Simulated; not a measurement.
# BeH₂O₂, one structure, two calculations

Cell: a Materials Project structure (computed, not necessarily an observed phase), ions relaxed with PBE at fixed cell.

```
Be H O
1.0
     4.83632    0.00000    0.00000
     0.00000    4.84435    0.00000
     0.00000    0.00000    5.79268
Be H O
4 8 8
Cartesian
  2.8024 0.8272 5.0682
  0.3843 1.5949 0.7245
  4.4521 4.0171 2.1719
  2.0339 3.2494 3.6208
  2.4274 2.0529 1.1262
  4.8455 0.3693 4.6665
  -0.0092 2.7915 4.0226
  2.4090 4.4751 1.7701
  3.2579 3.6290 5.4722
  0.8397 3.6376 0.3205
  3.9966 1.2154 2.5759
  1.5784 1.2068 3.2168
  2.0068 1.3292 0.6177
  4.4249 1.0929 5.1750
  0.4114 3.5151 3.5140
  2.8296 3.7514 2.2787
  2.5358 4.0487 4.9607
  0.1177 3.2178 0.8320
  4.7186 0.7956 2.0643
  2.3005 1.6265 3.7284
```

Atom numbers follow the list; atoms alike are taken as one site, whose name carries the number of the first.

First run. All values are calculated (DFT, PBE, plane waves and PAW, scalar-relativistic, 420 eV cutoff, Γ-centred 4×4×4 k-points, Fermi–Dirac smearing 0.02 eV), not measured.

| site | atom | V_zz (10²¹ V/m²) | η |
| --- | --- | --- | --- |
| Be | 1 | 0.090 | 0.02 |
| H | 5 | 3.74 | 0.06 |
| O13 | 13 | 11.47 | 0.57 |
| O17 | 17 | 11.46 | 0.58 |

Second run. The same atoms and settings, except that the gradients are read without the response of the frozen cores to their surroundings (frozen_core: stored), which the first run includes.

Task: What does the second run give?

Result: 

| site | atom | V_zz | η | change of V_zz |
| --- | --- | --- | --- | --- |
| Be | 1 | 0.098 | 0.07 | +0.01 |
| H | 5 | 3.74 | 0.06 | 0.00 |
| O13 | 13 | 11.78 | 0.57 | +0.31 |
| O17 | 17 | 11.77 | 0.58 | +0.31 |

The largest change of V_zz is on O13, from 11.47 to 11.78. In per cent, |V_zz| changes by 0 on H, +3 on O (all sites that start above 0.5).

Run times: of two timed runs behind this (inputs of 20 atoms), the shorter took 22 s of wall time and the longer 65 s, on one thread of Arm Neoverse V2. Launch command: `dft run input.yaml --threads 1 --pin off --max-ram 2560MiB --backend cpu --events-out ev --progress --plain --runs-dir out`. The hosts were shared with other jobs. The program was a development build.
